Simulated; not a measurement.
# GaN with Fe replacing Ga — gradients and hyperfine constants around a point defect

Defect: Fe replacing Ga, neutral cell, 32 atoms; a supercell of GaN (wurtzite type, P6_3mc) built from an entry of the Crystallography Open Database (COD), with the ions relaxed around the defect (PBE).

Space group P3m1 (No. 156); a = 6.3600, c = 10.3320 Å, γ = 120.00°.

```
site  Wyckoff  site symmetry       x       y       z
  Fe       1a            3m.  0.0000  0.0000  0.0002
 Ga2       1a            3m.  0.0000  0.0000  0.4993
 Ga3       3d            .m.  0.9996  0.4998  0.9998
 Ga4       3d            .m.  0.9999  0.5000  0.4997
 Ga9       3d            .m.  0.1669  0.8331  0.2497
Ga10       3d            .m.  0.1667  0.8334  0.7497
Ga15       1c            3m.  0.6667  0.3333  0.2497
Ga16       1c            3m.  0.6667  0.3334  0.7497
 N17       1a            3m.  0.0000  0.0000  0.1891
 N18       1a            3m.  0.0000  0.0000  0.6878
 N19       3d            .m.  0.0000  0.5000  0.1882
 N20       3d            .m.  0.9998  0.4999  0.6882
 N25       3d            .m.  0.1668  0.8332  0.4383
 N26       3d            .m.  0.1673  0.8327  0.9379
 N31       1c            3m.  0.6667  0.3333  0.4382
 N32       1c            3m.  0.6667  0.3333  0.9381
```

One atom of each set is listed.

Method: Kohn–Sham DFT, PBE, plane waves and PAW, scalar-relativistic, collinear spin, 420 eV cutoff, Γ-centred 4×4×2 k-points, Fermi–Dirac smearing 0.01 eV. Start moments as typed (μB): 5 on each Fe, none on the rest. The program fits them to the shells of the files, so those used differ somewhat.

C_Q = eQV_zz/h, which is 24.18 MHz for Q = 1 b and V_zz = 10²¹ V/m²; η = (V_xx − V_yy)/V_zz.

Moments used: Q(14N) = 20.44 mb; Q(69Ga) = 171.0 mb. A dash for C_Q marks nuclei without such a moment.

A_iso = (2μ₀/3) g_e μB g_N μN ρ_s(0)/(2S h), the Fermi-contact part, from the all-electron spin density at the nucleus; none is given for heavy atoms that carry spin.

The last gradient column comes from a run on the pure host: its own cell of 4 atoms at the same lattice, PBE, 12×12×7 k-points, ions relaxed with PBE. Small differences can come from the two k-meshes. Its pressure is 7 GPa.

Question: What gradients do the nuclei at and around the defect feel?

Answer: The cell carries 5 unpaired electrons (S = 5/2).

```json
{"site": "Fe", "atoms alike": "1", "distance (Å)": "0.00", "to the next image (Å)": "6.36", "V_zz (10²¹ V/m²)": "0.25", "η": "0.00", "C_Q (MHz)": "–", "V_zz (η) in the pure host": "Ga 0.42 (0.00)", "m (μB)": "3.42", "A_iso (MHz)": "-12.6 (57Fe)"}
{"site": "N17", "atoms alike": "1", "distance (Å)": "1.95", "to the next image (Å)": "6.65", "V_zz (10²¹ V/m²)": "-1.54", "η": "0.00", "C_Q (MHz)": "-0.761", "V_zz (η) in the pure host": "0.024 (0.00)", "m (μB)": "0.14", "A_iso (MHz)": "4.8 (14N)"}
{"site": "N26", "atoms alike": "3", "distance (Å)": "1.95", "to the next image (Å)": "4.89", "V_zz (10²¹ V/m²)": "-1.53", "η": "0.00", "C_Q (MHz)": "-0.759", "V_zz (η) in the pure host": "0.024 (0.00)", "m (μB)": "0.16", "A_iso (MHz)": "5.7 (14N)"}
{"site": "Ga9", "atoms alike": "3", "distance (Å)": "3.17", "to the next image (Å)": "5.50", "V_zz (10²¹ V/m²)": "0.65", "η": "0.37", "C_Q (MHz)": "2.70", "V_zz (η) in the pure host": "0.42 (0.00)", "m (μB)": "0.00", "A_iso (MHz)": "9.2 (69Ga)"}
{"site": "Ga10", "atoms alike": "3", "distance (Å)": "3.17", "to the next image (Å)": "5.50", "V_zz (10²¹ V/m²)": "0.83", "η": "0.33", "C_Q (MHz)": "3.41", "V_zz (η) in the pure host": "0.42 (0.00)", "m (μB)": "0.00", "A_iso (MHz)": "10.3 (69Ga)"}
{"site": "Ga3", "atoms alike": "3", "distance (Å)": "3.18", "to the next image (Å)": "3.18", "V_zz (10²¹ V/m²)": "-0.68", "η": "0.57", "C_Q (MHz)": "-2.82", "V_zz (η) in the pure host": "0.42 (0.00)", "m (μB)": "0.01", "A_iso (MHz)": "23.3 (69Ga)"}
{"site": "N31", "atoms alike": "1", "distance (Å)": "5.83", "to the next image (Å)": "5.83", "V_zz (10²¹ V/m²)": "0.056", "η": "0.02", "C_Q (MHz)": "0.028", "V_zz (η) in the pure host": "0.024 (0.00)", "m (μB)": "0.00", "A_iso (MHz)": "0.2 (14N)"}
{"site": "Ga4", "atoms alike": "3", "distance (Å)": "6.06", "to the next image (Å)": "6.06", "V_zz (10²¹ V/m²)": "0.42", "η": "0.05", "C_Q (MHz)": "1.72", "V_zz (η) in the pure host": "0.42 (0.00)", "m (μB)": "0.00", "A_iso (MHz)": "1.7 (69Ga)"}
```

The nearest sites are listed, then the nearest (where missing) and the farthest of each element: 8 of 16 sites, with |V_zz| up to 0.40 on the others.

Against the pure host, among the host's own atoms, the gradient tensor moves most on N17 at 1.95 Å, by 1.56 along its most changed direction (V_zz from 0.024 to -1.54); on Ga4, the farthest listed (6.06 Å), it moves by 0.02. On Ga3 the largest value lies along another axis than in the host, so the two V_zz can't be compared directly.

The impurity has 4 N at 1.95 Å. Its isomer shift, from the density at the nucleus and a line fitted to measured compounds (rms miss 0.11 mm/s), is 0.05 mm/s against α-Fe, with ΔE_Q = 0.04 mm/s.

The defect repeats with the cell of 32 atoms, so it feels its images. Ga3, N31 and Ga4 lie about as near to a second image as to the first, so V_zz and η there (zeros too) aren't those beside a lone defect. The centre was started off its lattice site, so that it could distort. With these PAW files V_zz is typically within 2 to 3 % of all-electron values, but misses above 10 % occur on Fe. With a gap of 0.7 eV on this mesh, small gradients can still move by 0.1 × 10²¹ V/m² or more as the k-mesh gets denser. The cell keeps the host's lattice, and with the defect in it the PBE pressure is 8 GPa. Semilocal functionals spread defect spins too far and underestimate core polarisation. Measured constants also hold orbital terms, which on transition-metal ions can be as large as the contact part and opposite in sign. On Fe A_iso is a small difference of large parts, and can be wrong severalfold and even in sign.

Time and hardware: of two timed runs behind this (inputs of 4 to 32 atoms), the shorter took 47 s of wall time and the longer 4.6 min, on 1 to 4 threads of Arm Neoverse N1 or Arm Neoverse V2. Launch command of the longer: `dft run input.yaml --threads 4 --pin off --max-ram 10240MiB --backend cpu --events-out ev --progress --plain --runs-dir out`. The machines were shared, and the program was a development build.
